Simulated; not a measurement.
Structure: a 4-atom cell of AgNO₂ started from a crystallographic database, at its r2SCAN+rVV10 minimum. Space group Imm2 (No. 44), orthorhombic; conventional cell a = 3.159 Å, b = 6.336 Å, c = 5.114 Å, 12.80 Å³ an atom. Around Ag lie 1 N at 2.26 Å and 6 O at 2.42–2.67 Å; around N lie 2 O at 1.25 Å and 1 Ag at 2.26 Å; around O lie 1 N at 1.25 Å and 3 Ag at 2.42–2.67 Å.

```cif
data_structure
_symmetry_space_group_name_H-M 'Imm2'
_symmetry_Int_Tables_number 44
_cell_length_a 3.1587
_cell_length_b 6.3364
_cell_length_c 5.1144
_cell_angle_alpha 90.000
_cell_angle_beta 90.000
_cell_angle_gamma 90.000
_cell_volume 102.36
loop_
_atom_site_label
_atom_site_type_symbol
_atom_site_symmetry_multiplicity
_atom_site_Wyckoff_symbol
_atom_site_fract_x
_atom_site_fract_y
_atom_site_fract_z
_atom_site_occupancy
Ag1 Ag 2 a 0.50000 0.50000 0.50128 1
N1 N 2 a 0.50000 0.50000 0.94264 1
O1 O 4 d 0.50000 0.66622 0.07504 1
```

The questions ask for values computed with an electronic-structure code on this geometry. (Simulation; no magnetic order is allowed.)

Task: Is there a gap with LDA, and of what kind?

Result: LDA gives an indirect gap of 1.01 eV, from T to R; the least direct gap is 1.43 eV at T.

Task: How does the gap change from LDA to PBE (10×10×10)?

Result: The PBE gap is indirect, 1.12 eV (T to R), below the direct gap of 1.52 eV at T. The gap differs by +0.11 eV from LDA's.

Task: What does r2SCAN give for the gap (10×10×10 mesh)?

Result: The r2SCAN gap is indirect, 1.37 eV (T to R), below the direct gap of 1.79 eV at T. The gap differs by +0.36 eV from LDA's.

Task: How does the gap change from LDA to HSE06 (6×6×6)?

Result: HSE06 gives an indirect gap of 2.66 eV, from T to R; the least direct gap is 3.15 eV at T. The gap differs by +1.65 eV from LDA's.

Task: How does the gap change from LDA to PBE0 (6×6×6)?

Result: PBE0 gives an indirect gap of 3.42 eV, from T to R; the least direct gap is 3.92 eV at T. The gap differs by +2.41 eV from LDA's.

Task: Roughly how does the cost of the HSE06 run (6×6×6) compare with r2SCAN's (10×10×10)?

Result: About 6 times as much (9 core-minutes against 90 core-seconds, on a shared machine).

Task: What are ε∞ and the Born charges with PBE?

Result: The electronic dielectric tensor ε∞ is 3.36, 5.90 and 4.70 along x, y and z. Born charges, averaged over directions: Ag +1.15, N +1.14, O -1.14 e.

Task: How do the levels compare, in gap and in cost?

Result: r2SCAN covers 16 % of the step from PBE to HSE06, while HSE06 needs about 6 times r2SCAN's cost (on a coarser mesh). All these functionals give a gap of the same kind, indirect.

The meshes of the hybrids are coarse, so their gaps aren't converged to the digits shown.

Set aside, since their points miss a band edge that the other levels read or their mesh is too coarse: LC-ωPBE.
